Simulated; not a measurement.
SnS2 (Berndtite-2T):

```
Sn S
1.0
     3.63900    0.00000    0.00000
    -1.81950    3.15147    0.00000
     0.00000    0.00000    5.86800
Sn S
1 2
Direct
  0.00000 0.00000 0.00000
  0.66667 0.33333 0.75000
  0.33333 0.66667 0.25000
```

| Item | Value |
| --- | --- |
| Program | unnamed code |
| Task | relaxation of cell and atoms |
| Functional | revPBE |
| Dispersion | D3(BJ) |
| Potentials or basis | built-in PAW |
| Cutoff | 420 eV (not typed: the program's choice for these potentials) |
| k mesh | 8 × 8 × 5 |
| Occupations | fermi-dirac, width 0.05 eV |
| Spin | no spin polarisation |

At the start: volume 22.43 Å³/atom.

Task: How do energy, volume and symmetry change on relaxing?

Result: It ends after 6 steps and the volume is 21.68 Å³/atom (-3.3 %); space group P-3m1 (No. 164, to 0.05 Å).

Step by step:
```csv
step,energy change (eV),largest force (eV/Å),volume (Å³)
1,0.0000,0.2941,67.30
2,-0.0161,0.0076,66.25
3,-0.0204,0.0422,65.18
4,-0.0209,0.0166,64.99
5,-0.0209,0.0006,65.05
6,-0.0203,0.0008,65.05
```

Final structure:
```cif
data_structure
_symmetry_space_group_name_H-M 'P 1'
_symmetry_Int_Tables_number 1
_cell_length_a 3.6552
_cell_length_b 3.6552
_cell_length_c 5.6222
_cell_angle_alpha 90.000
_cell_angle_beta 90.000
_cell_angle_gamma 120.000
_cell_volume 65.05
loop_
_atom_site_label
_atom_site_type_symbol
_atom_site_fract_x
_atom_site_fract_y
_atom_site_fract_z
_atom_site_occupancy
Sn1 Sn 0.00000 0.00000 0.00000 1
S1 S 0.66667 0.33333 0.73714 1
S2 S 0.33333 0.66667 0.26286 1
```

Caveat: the plane-wave basis is chosen anew once the cell has moved, so the energies of steps on either side of that aren't comparable; the PAW data sets come from PBE, with cores solved anew for the run's functional, which leaves a small shift of forces and pressure.

The revPBE+D3(BJ) cell relaxation behind this (3 atoms in its input) took 23 s on 2 threads of Intel Xeon at 2.5 GHz (Skylake/Cascade Lake), with a peak memory of 0.4 GiB. Launch command: `dft run input.yaml --threads 2 --pin off --max-ram 5632MiB --backend cpu --events-out ev --progress --plain --runs-dir out`. The host was shared, so the time is rough. The program was a development build.
